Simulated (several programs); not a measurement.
Many methods on one cell: WN2 (R-3m)

A 3-atom cell of WN2 started from a crystallographic database, relaxed with r2SCAN+rVV10 in the unnamed code, was computed with several methods. Space group R-3m (No. 166), trigonal; a = 3.004 Å, c = 14.216 Å in the conventional setting, 12.35 Å³ an atom. W is surrounded by 6 N at 2.02 Å and 6 W at 3.00 Å; N is surrounded by 3 W at 2.02 Å. Calculated for a static, non-magnetic cell.

```xyz
3
Lattice="1.5021 0.8673 4.7387 -1.5021 0.8673 4.7387 0.0000 -1.7345 4.7387" Properties=species:S:1:pos:R:3 pbc="T T T"
W     0.0000    0.0000    0.0000
N     0.0000    0.0000    3.7117
N     0.0000    0.0000   10.5044
```

Gaps and times are for a single point on this cell; volume and bulk modulus come from each method's own relaxation or energy curve at fixed shape, which is too stiff where a cell has free coordinates or axes. Times are rough, from shared hosts (Arm Neoverse V2; Intel Xeon Platinum 8488C), and each method has its own mesh and cell size. A double dagger marks a value from a curve with shape and coordinates held. Gaps from k meshes are read at a limited set of points (mesh, symmetry points, PBE's band edges), so each method's own least gap may be somewhat smaller. Minimal bases can be far off for gaps. Times of the plane-wave ladder aren't listed, since it ran on unlike processors and cards. Curves at held shape can't give the bulk modulus of a layered or molecular crystal, so none is listed. GLLB-SC's gap includes the derivative discontinuity. d marks a direct gap, i an indirect one (no mark: not told apart), a dash a value that wasn't computed or didn't pass its checks.

```tsv
method	kind	gap (eV)	own volume (Å³/atom)	bulk modulus (GPa)	atoms computed	processor time
PBE-D3(BJ)	semilocal	–	12.37	–	3	–
r2SCAN+rVV10	semilocal	–	12.35	–	3	–
PBE-D4	semilocal	–	12.31	–	3	–
light PBE (260 eV and a coarse mesh)	light plane-wave	0.04 i	–	–	3	0.69 s
PBE	semilocal	0.07 i	–	–	3	–
LDA	semilocal	0.01	–	–	3	–
r2SCAN	semilocal	0.19 i	–	–	3	–
PBE/SZV (CP2K)	small basis	overlap 0.39	12.92‡	–	3	–
PBE+SOC	semilocal	0.04 i	–	–	3	–
PBE/single zeta (GPAW)	small basis	0.27 i	–	–	3	–
GLLB-SC (GPAW)	model potential	0.55	–	–	3	–
PBE/DZVP (CP2K)	small basis	0.07 i	12.45‡	–	3	–
HSE06	hybrid	0.66 i	–	–	3	–
PBE0	hybrid	1.31 i	–	–	3	–
HSE06+SOC	hybrid	0.62 i	–	–	3	–
```

Against HSE06 (0.66 eV) and with closed or daggered gaps left aside, the nearest gap at the points sampled is that of HSE06+SOC (-0.04 eV) and the farthest that of LDA (-0.65 eV). HSE06 is only a yardstick of convenience, and nearness to it can be luck.

Only the rows marked +SOC include spin-orbit coupling.
